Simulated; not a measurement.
**CoSn2: tests of the settings**

One table from this session's results is given with a row withheld; the runs are named, their logs left out.

Method: DFT PBE, scalar-relativistic, plane waves, PAW.

4 further runs of the same task are left out: 3 for a known fault of the program, 1 set aside as unsound or not needed.

**The structure to begin with**

The structure is tetragonal, space group I4/mcm (No. 140). Conventional cell: a = 6.365 Å, b = 6.365 Å, c = 5.457 Å, α = 90.00°, β = 90.00°, γ = 90.00°. Co (site symmetry 422) has 2 Co at 2.73 Å and 8 Sn at 2.76 Å as nearest neighbours. Sn (site symmetry m2m) has 4 Co at 2.76 Å and 1 Sn at 2.84 Å as nearest neighbours.

Coordinates:

```
Co Sn
1.0
    -3.18250    3.18250    2.72850
     3.18250   -3.18250    2.72850
     3.18250    3.18250   -2.72850
Co Sn
2 4
Cartesian
  0.0000 0.0000 1.3642
  0.0000 0.0000 4.0927
  1.0057 4.1882 0.0000
  2.1768 1.0057 0.0000
  2.1768 -1.0057 2.7285
  1.0057 2.1768 2.7285
```

Source of the structure: the Crystallography Open Database. It is taken as it stands there.

**The base run, which the others are set against**

Contents of input.yaml:

```yaml
crystal:
  lattice:
    - [-3.1825, 3.1825, 2.7285]
    - [3.1825, -3.1825, 2.7285]
    - [3.1825, 3.1825, -2.7285]
  atoms:
    - { symbol: Co, position: [0.25, 0.25, 0.0] }
    - { symbol: Co, position: [0.75, 0.75, 0.0] }
    - { symbol: Sn, position: [0.658, 0.158, 0.816] }
    - { symbol: Sn, position: [0.158, 0.342, 0.5] }
    - { symbol: Sn, position: [0.342, 0.842, 0.184] }
    - { symbol: Sn, position: [0.842, 0.658, 0.5] }
basis:
  ecutwfc: 420
kpoints:
  mp_grid: { grid: [8, 8, 8] }
hamiltonian:
  xc: pbe
scf:
  occupations: { method: gaussian, width: 0.1 }
output:
  forces: true
  stress: true
  eigenvalues: true
  populations: true
```

Its results, from an earlier run: -5724.8796 eV/atom at zero smearing, pressure 1.00 GPa, largest force 0.855 eV/Å, no gap on the mesh, in 8 SCF cycles and 9.2 s.

The first run:

Contents of input.yaml:

```yaml
crystal:
  lattice:
    - [-3.1825, 3.1825, 2.7285]
    - [3.1825, -3.1825, 2.7285]
    - [3.1825, 3.1825, -2.7285]
  atoms:
    - { symbol: Co, position: [0.25, 0.25, 0.0] }
    - { symbol: Co, position: [0.75, 0.75, 0.0] }
    - { symbol: Sn, position: [0.658, 0.158, 0.816] }
    - { symbol: Sn, position: [0.158, 0.342, 0.5] }
    - { symbol: Sn, position: [0.342, 0.842, 0.184] }
    - { symbol: Sn, position: [0.842, 0.658, 0.5] }
basis:
  ecutwfc: 420
kpoints:
  mp_grid: { grid: [1, 1, 1] }
hamiltonian:
  xc: pbe
scf:
  occupations: { method: gaussian, width: 0.1 }
output:
  forces: true
  stress: true
  eigenvalues: true
```

Started as:

```
dft run input.yaml --threads 1 --pin off --max-ram 2560MiB --backend cpu --events-out ev --progress --plain --runs-dir out
```

Among the steps run: K-point mesh set to 1×1×1; K-point mesh set to 2×2×2; K-point mesh: 4×4×4; K-point mesh: 6×6×6; K-point mesh set to 10×10×10; K-point mesh: 12×12×12.

One table of the session follows, with a row left open; its other results are not shown here.

```
    mesh  ΔE (meV/atom)  pressure (GPa)  largest change of a force component (eV/Å)
   1×1×1           1045            7.85                                       0.044
   2×2×2          -19.7            0.12                                       0.381
   4×4×4              ?               ?                                           ?
   6×6×6          -2.90            0.98                                       0.008
   8×8×8          -0.27            1.00                                       0.010
10×10×10          -1.40            0.99                                       0.000
12×12×12           0.00            1.02                                       0.000
```

Estimate the missing values for 4×4×4.

The run gave: ΔE (meV/atom): 2.70; pressure (GPa): 1.19; largest change of a force component (eV/Å): 0.049. In the column «ΔE (meV/atom)» it lies between 12×12×12 (0.00) and 1×1×1 (1045).

To keep in mind: The energy still moves by 1.40 meV/atom between the last two values of the k-point mesh, so 1 meV/atom is not shown to be reached. The error changes sign along the series, since a k mesh isn't variational, and a metal needs dense meshes to resolve its Fermi surface. The listed cell is far from this method's equilibrium (1.0 GPa, forces up to 0.85 eV/Å), so its values are not those of the relaxed crystal. Spin polarisation is off in the runs that give these values; a magnetic solution could lie lower.

Run times: 7 of the runs behind this (PBE single point; inputs of 6 atoms) needed 0.63 to 25 s of wall time each (median 4 s), on one thread of AMD EPYC 9R45 (Zen 5). The hosts were shared with other jobs. The program was a development build.
